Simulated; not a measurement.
# LaSiRu: eigenvalues along the path

```xyz
6
Lattice="4.2110 0.0000 0.0000 0.0000 4.2110 0.0000 0.0000 0.0000 7.0780" Properties=species:S:1:pos:R:3 pbc="T T T"
La    2.1055    0.0000    4.8060
La    0.0000    2.1055    2.2720
Si    2.1055    0.0000    1.2387
Si    0.0000    2.1055    5.8393
Ru    0.0000    0.0000    0.0000
Ru    2.1055    2.1055    0.0000
```

Atom numbers follow the list: La1, La2, Si3, Si4, Ru5, Ru6.

The cell is COD entry 1536459, as deposited and not checked against the literature; nothing was relaxed.

Spin–orbit coupling is left out, though it moves levels of the heavy atoms by tenths of an eV or more.

Computed with DFT, PBE, all-electron LAPW, scalar-relativistic.

The runs use a Γ-centred 8×8×5 k mesh, Fermi–Dirac smearing of 0.05 eV, basis error target 1 meV/atom, no spin polarisation.

Path points, in fractions of the reciprocal vectors: Γ (0.000, 0.000, 0.000), X (0.000, 0.500, 0.000), M (0.500, 0.500, 0.000), Z (0.000, 0.000, 0.500), R (0.000, 0.500, 0.500), A (0.500, 0.500, 0.500). Levels in eV from the Fermi level; bands 47 to 79, counted from the lowest band of the run. The gap is zero.

```
# k(1/Å) point b47 b48 b49 b50 b51 b52 b53 b54 b55 b56 b57 b58 b59 b60 b61 b62 b63 b64 b65 b66 b67 b68 b69 b70 b71 b72 b73 b74 b75 b76 b77 b78 b79
0.000 Γ -16.35 -16.08 -16.08 -15.91 -15.87 -15.87 -9.02 -7.98 -4.55 -3.77 -3.77 -3.65 -3.58 -2.51 -1.90 -1.90 -0.30 -0.30 -0.16 -0.08 0.39 0.54 0.84 1.30 1.80 1.80 2.04 2.04 2.06 2.24 2.39 2.55 2.55
0.093 - -16.34 -16.10 -16.08 -15.90 -15.88 -15.87 -8.99 -7.96 -4.51 -3.81 -3.77 -3.58 -3.56 -2.54 -1.96 -1.88 -0.36 -0.36 -0.18 -0.13 0.39 0.53 0.84 1.34 1.73 1.74 2.01 2.04 2.13 2.25 2.40 2.54 2.56
0.187 - -16.33 -16.16 -16.07 -15.93 -15.89 -15.87 -8.88 -7.90 -4.39 -3.86 -3.78 -3.47 -3.45 -2.64 -2.11 -1.81 -0.51 -0.49 -0.34 -0.16 0.34 0.45 0.87 1.44 1.62 1.65 1.92 2.05 2.26 2.28 2.44 2.52 2.57
0.280 - -16.32 -16.23 -16.05 -15.98 -15.88 -15.87 -8.71 -7.82 -4.21 -3.89 -3.78 -3.34 -3.29 -2.79 -2.33 -1.70 -0.73 -0.68 -0.62 -0.20 0.22 0.23 0.99 1.46 1.55 1.67 1.81 2.08 2.30 2.37 2.49 2.50 2.60
0.373 - -16.32 -16.30 -16.03 -16.03 -15.88 -15.88 -8.50 -7.72 -3.99 -3.88 -3.75 -3.21 -3.11 -2.95 -2.58 -1.59 -1.00 -0.96 -0.91 -0.29 -0.03 0.04 1.17 1.31 1.56 1.77 1.80 2.12 2.30 2.44 2.49 2.53 2.59
0.466 - -16.36 -16.35 -16.05 -16.01 -15.89 -15.89 -8.27 -7.64 -3.85 -3.83 -3.58 -3.23 -2.92 -2.91 -2.84 -1.55 -1.32 -1.28 -1.15 -0.47 -0.26 -0.14 1.19 1.38 1.43 1.89 1.90 2.17 2.30 2.47 2.50 2.55 2.58
0.560 - -16.41 -16.38 -16.04 -15.98 -15.91 -15.90 -8.04 -7.59 -3.77 -3.74 -3.36 -3.29 -3.09 -2.79 -2.68 -1.64 -1.63 -1.58 -1.30 -0.73 -0.41 -0.27 1.12 1.30 1.61 1.97 2.01 2.25 2.27 2.46 2.52 2.56 2.59
0.653 - -16.44 -16.42 -16.01 -15.96 -15.94 -15.91 -7.84 -7.60 -3.66 -3.66 -3.47 -3.32 -3.01 -2.73 -2.43 -1.87 -1.83 -1.79 -1.33 -1.01 -0.47 -0.37 1.10 1.19 1.80 1.98 2.10 2.23 2.33 2.43 2.55 2.57 2.59
0.746 X -16.44 -16.44 -15.98 -15.98 -15.93 -15.93 -7.68 -7.68 -3.57 -3.57 -3.51 -3.51 -2.80 -2.80 -2.16 -2.16 -1.88 -1.88 -1.23 -1.23 -0.45 -0.45 1.12 1.12 1.93 1.93 2.18 2.18 2.39 2.39 2.58 2.58 2.58
0.839 - -16.44 -16.44 -15.99 -15.99 -15.93 -15.93 -7.69 -7.69 -3.71 -3.71 -3.39 -3.39 -2.72 -2.72 -2.26 -2.26 -1.74 -1.74 -1.25 -1.25 -0.46 -0.46 1.12 1.12 1.93 1.93 2.19 2.19 2.39 2.39 2.56 2.56 2.58
0.933 - -16.43 -16.43 -16.02 -16.02 -15.94 -15.94 -7.69 -7.69 -3.91 -3.91 -3.26 -3.26 -2.53 -2.53 -2.37 -2.37 -1.54 -1.54 -1.28 -1.28 -0.48 -0.48 1.08 1.08 1.97 1.97 2.22 2.22 2.39 2.39 2.54 2.54 2.57
1.026 - -16.42 -16.42 -16.06 -16.06 -15.94 -15.94 -7.70 -7.70 -4.12 -4.12 -3.11 -3.11 -2.43 -2.43 -2.27 -2.27 -1.46 -1.46 -1.24 -1.24 -0.44 -0.44 0.97 0.97 2.04 2.04 2.25 2.25 2.39 2.39 2.50 2.50 2.55
1.119 - -16.41 -16.41 -16.09 -16.09 -15.95 -15.95 -7.71 -7.71 -4.32 -4.32 -2.96 -2.96 -2.40 -2.40 -2.06 -2.06 -1.48 -1.48 -1.12 -1.12 -0.35 -0.35 0.81 0.81 2.09 2.09 2.27 2.27 2.40 2.40 2.46 2.46 2.53
1.212 - -16.41 -16.41 -16.11 -16.11 -15.97 -15.97 -7.72 -7.72 -4.49 -4.49 -2.79 -2.79 -2.34 -2.34 -1.97 -1.97 -1.38 -1.38 -1.03 -1.03 -0.25 -0.25 0.65 0.65 2.05 2.05 2.29 2.29 2.38 2.38 2.43 2.43 2.51
1.306 - -16.43 -16.43 -16.10 -16.10 -15.99 -15.99 -7.73 -7.73 -4.63 -4.63 -2.61 -2.61 -2.28 -2.28 -2.00 -2.00 -1.21 -1.21 -0.98 -0.98 -0.20 -0.20 0.55 0.55 1.96 1.96 2.30 2.30 2.35 2.35 2.44 2.44 2.50
1.399 - -16.44 -16.44 -16.08 -16.08 -16.02 -16.02 -7.73 -7.73 -4.72 -4.72 -2.46 -2.46 -2.24 -2.24 -2.02 -2.02 -1.16 -1.16 -0.88 -0.88 -0.24 -0.24 0.52 0.52 1.90 1.90 2.31 2.31 2.33 2.33 2.45 2.45 2.50
1.492 M -16.44 -16.44 -16.06 -16.06 -16.05 -16.05 -7.73 -7.73 -4.75 -4.75 -2.40 -2.40 -2.23 -2.23 -2.02 -2.02 -1.19 -1.19 -0.79 -0.79 -0.28 -0.28 0.52 0.52 1.89 1.89 2.31 2.31 2.32 2.32 2.45 2.45 2.50
1.624 - -16.43 -16.43 -16.11 -16.05 -16.05 -15.99 -7.76 -7.71 -4.72 -4.66 -2.60 -2.40 -2.34 -2.15 -2.07 -2.01 -1.22 -1.06 -1.03 -0.83 -0.36 -0.06 0.49 0.53 1.89 1.94 2.29 2.31 2.34 2.34 2.44 2.46 2.49
1.756 - -16.40 -16.39 -16.16 -16.06 -16.03 -15.94 -7.83 -7.64 -4.65 -4.39 -2.94 -2.62 -2.46 -2.24 -1.98 -1.93 -1.30 -1.23 -1.16 -0.91 -0.29 0.21 0.43 0.54 1.88 2.07 2.25 2.29 2.38 2.38 2.40 2.46 2.49
1.888 - -16.36 -16.34 -16.20 -16.08 -16.00 -15.89 -7.98 -7.59 -4.55 -3.99 -3.18 -3.03 -2.68 -2.50 -1.94 -1.73 -1.46 -1.32 -1.15 -1.00 -0.07 0.35 0.47 0.54 1.85 2.22 2.22 2.27 2.34 2.36 2.46 2.48 2.50
2.020 - -16.32 -16.27 -16.21 -16.07 -15.96 -15.86 -8.20 -7.61 -4.43 -3.50 -3.47 -3.25 -3.00 -2.81 -2.11 -1.89 -1.11 -1.07 -1.06 -0.93 0.04 0.39 0.54 0.62 1.80 2.16 2.23 2.27 2.28 2.33 2.50 2.51 2.53
2.152 - -16.30 -16.20 -16.19 -16.03 -15.93 -15.86 -8.48 -7.70 -4.26 -3.89 -3.32 -3.26 -3.11 -3.05 -2.36 -1.80 -1.07 -0.79 -0.59 -0.58 0.09 0.39 0.60 0.83 1.70 2.07 2.16 2.19 2.21 2.37 2.50 2.51 2.57
2.283 - -16.32 -16.15 -16.14 -15.95 -15.90 -15.87 -8.75 -7.84 -4.24 -4.07 -3.56 -3.38 -3.36 -2.74 -2.26 -1.76 -0.87 -0.46 -0.33 -0.31 0.30 0.38 0.71 1.15 1.55 1.96 2.01 2.11 2.18 2.35 2.46 2.51 2.57
2.415 - -16.34 -16.10 -16.10 -15.90 -15.89 -15.88 -8.95 -7.94 -4.47 -3.88 -3.72 -3.54 -3.53 -2.57 -2.02 -1.85 -0.50 -0.30 -0.19 -0.18 0.38 0.52 0.82 1.38 1.55 1.86 1.98 2.06 2.14 2.27 2.41 2.54 2.56
2.547 Γ -16.35 -16.08 -16.08 -15.91 -15.87 -15.87 -9.02 -7.98 -4.55 -3.77 -3.77 -3.65 -3.58 -2.51 -1.90 -1.90 -0.30 -0.30 -0.16 -0.08 0.39 0.54 0.84 1.30 1.80 1.80 2.04 2.04 2.06 2.24 2.39 2.55 2.55
2.603 - -16.34 -16.08 -16.08 -15.92 -15.87 -15.87 -9.01 -7.98 -4.55 -3.77 -3.77 -3.65 -3.62 -2.50 -1.91 -1.91 -0.30 -0.30 -0.17 -0.08 0.27 0.58 0.96 1.30 1.79 1.79 2.04 2.04 2.09 2.24 2.39 2.55 2.55
2.658 - -16.34 -16.08 -16.08 -15.93 -15.87 -15.87 -8.98 -7.98 -4.58 -3.77 -3.77 -3.71 -3.65 -2.47 -1.91 -1.91 -0.29 -0.29 -0.21 -0.09 0.06 0.67 1.18 1.30 1.78 1.78 2.05 2.05 2.18 2.24 2.39 2.54 2.54
2.714 - -16.33 -16.09 -16.09 -15.94 -15.86 -15.86 -8.93 -7.97 -4.61 -3.84 -3.77 -3.77 -3.65 -2.43 -1.92 -1.92 -0.26 -0.26 -0.26 -0.20 -0.06 0.82 1.30 1.41 1.75 1.75 2.07 2.07 2.24 2.30 2.40 2.52 2.52
2.769 - -16.31 -16.09 -16.09 -15.96 -15.86 -15.86 -8.87 -7.97 -4.65 -4.00 -3.77 -3.77 -3.65 -2.38 -1.93 -1.93 -0.40 -0.32 -0.23 -0.23 -0.07 0.98 1.30 1.62 1.70 1.70 2.10 2.10 2.24 2.41 2.42 2.49 2.49
2.825 - -16.29 -16.09 -16.09 -15.99 -15.86 -15.86 -8.81 -7.97 -4.68 -4.16 -3.76 -3.76 -3.64 -2.32 -1.94 -1.94 -0.59 -0.37 -0.20 -0.20 -0.07 1.13 1.30 1.64 1.64 1.81 2.14 2.14 2.24 2.43 2.46 2.46 2.52
2.880 - -16.28 -16.09 -16.09 -16.01 -15.86 -15.86 -8.75 -7.97 -4.69 -4.29 -3.76 -3.76 -3.64 -2.26 -1.95 -1.95 -0.75 -0.40 -0.17 -0.17 -0.07 1.26 1.30 1.58 1.58 1.95 2.19 2.19 2.24 2.44 2.44 2.45 2.59
2.936 - -16.27 -16.09 -16.09 -16.02 -15.85 -15.85 -8.71 -7.98 -4.69 -4.40 -3.76 -3.76 -3.64 -2.22 -1.95 -1.95 -0.85 -0.43 -0.15 -0.15 -0.08 1.30 1.34 1.54 1.54 2.05 2.23 2.23 2.24 2.41 2.41 2.46 2.60
2.991 Z -16.26 -16.09 -16.09 -16.03 -15.85 -15.85 -8.70 -7.98 -4.69 -4.44 -3.76 -3.76 -3.64 -2.20 -1.96 -1.96 -0.88 -0.43 -0.14 -0.14 -0.08 1.30 1.37 1.52 1.52 2.08 2.24 2.24 2.24 2.40 2.40 2.47 2.59
3.084 - -16.26 -16.14 -16.09 -16.00 -15.87 -15.85 -8.67 -7.96 -4.65 -4.40 -3.79 -3.74 -3.58 -2.32 -2.01 -1.87 -0.87 -0.46 -0.21 -0.20 -0.13 1.32 1.41 1.48 1.54 2.06 2.17 2.20 2.32 2.40 2.42 2.49 2.56
3.178 - -16.27 -16.21 -16.08 -15.96 -15.90 -15.86 -8.60 -7.89 -4.55 -4.29 -3.83 -3.70 -3.46 -2.56 -2.16 -1.74 -0.88 -0.49 -0.39 -0.35 -0.26 1.32 1.35 1.47 1.59 1.99 2.07 2.15 2.39 2.39 2.46 2.51 2.52
3.271 - -16.28 -16.28 -16.06 -15.94 -15.93 -15.86 -8.48 -7.79 -4.38 -4.12 -3.84 -3.62 -3.31 -2.85 -2.38 -1.61 -1.02 -0.63 -0.52 -0.48 -0.36 1.18 1.23 1.46 1.65 1.87 1.91 2.20 2.39 2.45 2.46 2.50 2.56
3.364 - -16.35 -16.31 -16.04 -15.97 -15.91 -15.87 -8.32 -7.68 -4.17 -3.92 -3.83 -3.55 -3.15 -3.12 -2.63 -1.50 -1.24 -0.91 -0.68 -0.68 -0.22 0.99 1.08 1.37 1.60 1.64 1.91 2.25 2.38 2.42 2.50 2.55 2.60
3.457 - -16.42 -16.35 -16.01 -15.98 -15.91 -15.88 -8.14 -7.58 -3.94 -3.79 -3.73 -3.50 -3.36 -2.91 -2.87 -1.48 -1.41 -1.21 -0.92 -0.80 -0.03 0.82 0.92 1.16 1.38 1.52 2.01 2.28 2.37 2.39 2.53 2.59 2.61
3.551 - -16.46 -16.41 -15.99 -15.97 -15.91 -15.89 -7.94 -7.52 -3.74 -3.72 -3.72 -3.48 -3.32 -3.10 -2.67 -1.57 -1.52 -1.48 -1.16 -0.88 0.14 0.70 0.79 0.85 1.28 1.39 2.13 2.31 2.36 2.37 2.54 2.60 2.60
3.644 - -16.48 -16.45 -15.96 -15.96 -15.92 -15.91 -7.76 -7.53 -3.80 -3.70 -3.61 -3.35 -3.31 -3.20 -2.41 -1.83 -1.68 -1.56 -1.23 -0.97 0.28 0.59 0.64 0.69 1.24 1.29 2.23 2.33 2.34 2.35 2.55 2.58 2.59
3.737 R -16.48 -16.48 -15.94 -15.94 -15.93 -15.93 -7.61 -7.61 -3.77 -3.77 -3.48 -3.48 -3.20 -3.20 -2.13 -2.13 -1.68 -1.68 -1.10 -1.10 0.41 0.41 0.64 0.64 1.24 1.24 2.30 2.30 2.34 2.34 2.57 2.57 2.59
3.830 - -16.47 -16.47 -15.96 -15.96 -15.92 -15.92 -7.61 -7.61 -3.93 -3.93 -3.39 -3.39 -3.07 -3.07 -2.17 -2.17 -1.64 -1.64 -1.11 -1.11 0.33 0.33 0.71 0.71 1.26 1.26 2.30 2.30 2.34 2.34 2.56 2.56 2.59
3.924 - -16.46 -16.46 -16.00 -16.00 -15.92 -15.92 -7.61 -7.61 -4.16 -4.16 -3.28 -3.28 -2.78 -2.78 -2.25 -2.25 -1.55 -1.55 -1.12 -1.12 0.24 0.24 0.75 0.75 1.36 1.36 2.31 2.31 2.33 2.33 2.55 2.55 2.59
4.017 - -16.43 -16.43 -16.05 -16.05 -15.93 -15.93 -7.62 -7.62 -4.36 -4.36 -3.16 -3.16 -2.47 -2.47 -2.28 -2.28 -1.48 -1.48 -1.14 -1.14 0.23 0.23 0.67 0.67 1.53 1.53 2.29 2.29 2.33 2.33 2.53 2.53 2.58
4.110 - -16.41 -16.41 -16.10 -16.10 -15.95 -15.95 -7.63 -7.63 -4.51 -4.51 -3.04 -3.04 -2.29 -2.29 -2.15 -2.15 -1.44 -1.44 -1.17 -1.17 0.23 0.23 0.57 0.57 1.68 1.68 2.26 2.26 2.34 2.34 2.52 2.52 2.54
4.203 - -16.39 -16.39 -16.13 -16.13 -15.97 -15.97 -7.66 -7.66 -4.61 -4.61 -2.90 -2.90 -2.21 -2.21 -1.96 -1.96 -1.43 -1.43 -1.18 -1.18 0.10 0.10 0.62 0.62 1.76 1.76 2.24 2.24 2.36 2.36 2.48 2.48 2.52
4.297 - -16.39 -16.39 -16.14 -16.14 -16.00 -16.00 -7.68 -7.68 -4.67 -4.67 -2.73 -2.73 -2.13 -2.13 -1.93 -1.93 -1.42 -1.42 -1.11 -1.11 -0.15 -0.15 0.79 0.79 1.78 1.78 2.25 2.25 2.37 2.37 2.42 2.42 2.52
4.390 - -16.40 -16.40 -16.12 -16.12 -16.03 -16.03 -7.70 -7.70 -4.70 -4.70 -2.53 -2.53 -2.11 -2.11 -2.03 -2.03 -1.42 -1.42 -0.94 -0.94 -0.41 -0.41 0.95 0.95 1.79 1.79 2.27 2.27 2.37 2.37 2.39 2.39 2.52
4.483 A -16.40 -16.40 -16.10 -16.10 -16.05 -16.05 -7.71 -7.71 -4.71 -4.71 -2.37 -2.37 -2.22 -2.22 -2.05 -2.05 -1.42 -1.42 -0.79 -0.79 -0.59 -0.59 1.02 1.02 1.79 1.79 2.28 2.28 2.37 2.37 2.38 2.38 2.53
4.615 - -16.40 -16.39 -16.15 -16.09 -16.05 -16.00 -7.71 -7.69 -4.75 -4.62 -2.76 -2.37 -2.29 -2.07 -2.04 -1.89 -1.43 -1.40 -1.16 -0.80 -0.50 -0.19 0.86 0.93 1.78 1.79 2.25 2.28 2.37 2.37 2.40 2.40 2.52
4.747 - -16.38 -16.36 -16.22 -16.07 -16.04 -15.94 -7.73 -7.62 -4.81 -4.37 -3.17 -2.55 -2.42 -2.17 -2.01 -1.78 -1.46 -1.41 -1.33 -0.83 -0.26 0.28 0.69 0.71 1.69 1.79 2.24 2.28 2.34 2.37 2.45 2.45 2.49
4.879 - -16.35 -16.31 -16.26 -16.03 -16.02 -15.90 -7.84 -7.57 -4.76 -3.98 -3.46 -2.95 -2.66 -2.41 -2.07 -1.95 -1.47 -1.32 -1.19 -0.87 0.08 0.31 0.79 0.94 1.51 1.76 2.27 2.28 2.29 2.37 2.46 2.47 2.51
5.011 - -16.31 -16.28 -16.25 -16.00 -15.98 -15.87 -8.04 -7.58 -4.59 -3.65 -3.52 -3.40 -2.99 -2.73 -2.47 -1.82 -1.26 -1.17 -0.98 -0.91 -0.01 0.52 1.17 1.33 1.36 1.71 2.17 2.27 2.34 2.37 2.45 2.48 2.55
5.143 - -16.28 -16.26 -16.19 -15.96 -15.93 -15.88 -8.29 -7.68 -4.41 -3.88 -3.78 -3.31 -3.08 -3.06 -2.60 -1.67 -0.97 -0.95 -0.88 -0.73 -0.28 1.01 1.22 1.47 1.61 1.68 2.05 2.26 2.35 2.37 2.46 2.49 2.52
5.274 - -16.27 -16.22 -16.14 -15.92 -15.91 -15.89 -8.50 -7.82 -4.45 -4.15 -3.90 -3.55 -3.34 -2.70 -2.39 -1.65 -0.80 -0.68 -0.64 -0.46 -0.35 1.25 1.39 1.48 1.63 1.87 1.97 2.25 2.34 2.39 2.48 2.49 2.51
5.406 - -16.26 -16.15 -16.11 -15.98 -15.87 -15.86 -8.65 -7.93 -4.62 -4.36 -3.83 -3.71 -3.54 -2.39 -2.10 -1.81 -0.85 -0.49 -0.30 -0.24 -0.17 1.36 1.42 1.43 1.58 2.04 2.08 2.24 2.31 2.40 2.43 2.50 2.55
5.538 Z -16.26 -16.09 -16.09 -16.03 -15.85 -15.85 -8.70 -7.98 -4.69 -4.44 -3.76 -3.76 -3.64 -2.20 -1.96 -1.96 -0.88 -0.43 -0.14 -0.14 -0.08 1.30 1.37 1.52 1.52 2.08 2.24 2.24 2.24 2.40 2.40 2.47 2.59
5.647 - -16.27 -16.13 -16.09 -15.99 -15.87 -15.85 -8.69 -7.96 -4.66 -4.36 -3.79 -3.74 -3.58 -2.33 -2.01 -1.88 -0.83 -0.45 -0.22 -0.21 -0.13 1.32 1.38 1.50 1.55 2.02 2.16 2.19 2.31 2.41 2.42 2.48 2.57
5.755 - -16.28 -16.19 -16.08 -15.95 -15.90 -15.86 -8.64 -7.89 -4.54 -4.18 -3.83 -3.69 -3.46 -2.57 -2.15 -1.76 -0.78 -0.50 -0.41 -0.31 -0.25 1.30 1.34 1.45 1.64 1.83 2.08 2.11 2.33 2.45 2.46 2.50 2.53
5.864 - -16.30 -16.25 -16.06 -15.96 -15.91 -15.86 -8.56 -7.79 -4.34 -3.97 -3.86 -3.59 -3.30 -2.83 -2.36 -1.65 -0.88 -0.67 -0.66 -0.42 -0.18 1.16 1.19 1.40 1.50 1.78 1.97 2.09 2.34 2.47 2.51 2.51 2.54
5.972 - -16.34 -16.30 -16.04 -16.00 -15.89 -15.87 -8.42 -7.70 -4.06 -3.86 -3.83 -3.40 -3.12 -3.06 -2.60 -1.56 -1.07 -0.96 -0.87 -0.58 -0.06 0.76 1.08 1.30 1.33 1.82 2.00 2.08 2.34 2.47 2.52 2.53 2.58
6.081 - -16.38 -16.35 -16.03 -16.01 -15.89 -15.88 -8.23 -7.62 -3.83 -3.81 -3.69 -3.27 -3.12 -2.93 -2.83 -1.54 -1.30 -1.27 -1.08 -0.71 -0.11 0.24 1.03 1.27 1.37 1.85 2.08 2.12 2.32 2.46 2.52 2.55 2.58
6.189 - -16.42 -16.39 -16.03 -15.98 -15.91 -15.90 -8.03 -7.58 -3.76 -3.75 -3.39 -3.35 -3.10 -2.90 -2.67 -1.63 -1.57 -1.57 -1.26 -0.82 -0.26 -0.19 1.03 1.22 1.58 1.92 2.08 2.23 2.29 2.45 2.53 2.56 2.58
6.298 - -16.44 -16.42 -16.01 -15.96 -15.94 -15.91 -7.84 -7.60 -3.66 -3.66 -3.48 -3.32 -3.02 -2.75 -2.42 -1.87 -1.81 -1.78 -1.32 -1.01 -0.44 -0.36 1.07 1.17 1.79 1.97 2.12 2.24 2.32 2.43 2.55 2.57 2.59
6.406 X -16.44 -16.44 -15.98 -15.98 -15.93 -15.93 -7.68 -7.68 -3.57 -3.57 -3.51 -3.51 -2.80 -2.80 -2.16 -2.16 -1.88 -1.88 -1.23 -1.23 -0.45 -0.45 1.12 1.12 1.93 1.93 2.18 2.18 2.39 2.39 2.58 2.58 2.58
```

The run behind this (6 atoms in its input) took 2.8 min on 2 threads (processor not recorded). The program was a development build.
